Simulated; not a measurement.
**An input for C**

We look at C: an experimental structure (space group Fd-3m), with 2 atoms per cell. Source: COD entry 9008564; the sample's temperature and pressure aren't taken into account, and it need not be the stable phase.

Theory: DFT, PBE, PAW, plane waves, scalar-relativistic.

```yaml
crystal:
  lattice:
    - [0.0, 1.7834, 1.7834]
    - [1.7834, 0.0, 1.7834]
    - [1.7834, 1.7834, 0.0]
  atoms:
    - { symbol: C, position: [0.5, 0.5, 0.5] }
    - { symbol: C, position: [0.75, 0.75, 0.75] }
hamiltonian:
  xc: pbe
  pseudopotentials: { kind: paw }
basis:
  ecutwfc: 420
kpoints:
  mp_grid: { grid: [12, 12, 12] }
scf:
  occupations: { method: fermi_dirac, width: 0.1 }
  lower_state_search: "off"
  algorithm: density_mixing
  max_iter: 60
  mixing: { algorithm: broyden, ndim: 8, beta: 3.0 }
output:
  forces: true
  stress: true
```

Gaps of semilocal functionals run low against measured ones.

The run was started with:
```sh
dft run input.yaml --threads 2 --pin off --max-ram 5120MiB --backend cpu --events-out ev --progress --plain --runs-dir out
```

Machine: 2 threads of Arm Neoverse V1, with other jobs on the host.

Problem. Does the program run this input?

Solution. No, it refuses it: invalid value for `scf.mixing.beta`: must be finite and in (0, 1]; got 3

Problem. What has to change?

Solution. The setting at fault is “Broyden, β 3.0, history 8”: with the default settings (MSR1 mixing, preconditioner none) the same cell converges in 6 iterations, with a gap of 4.16 eV on the k-mesh. Changes that cure it: β lowered to 0.75 (4 iterations).
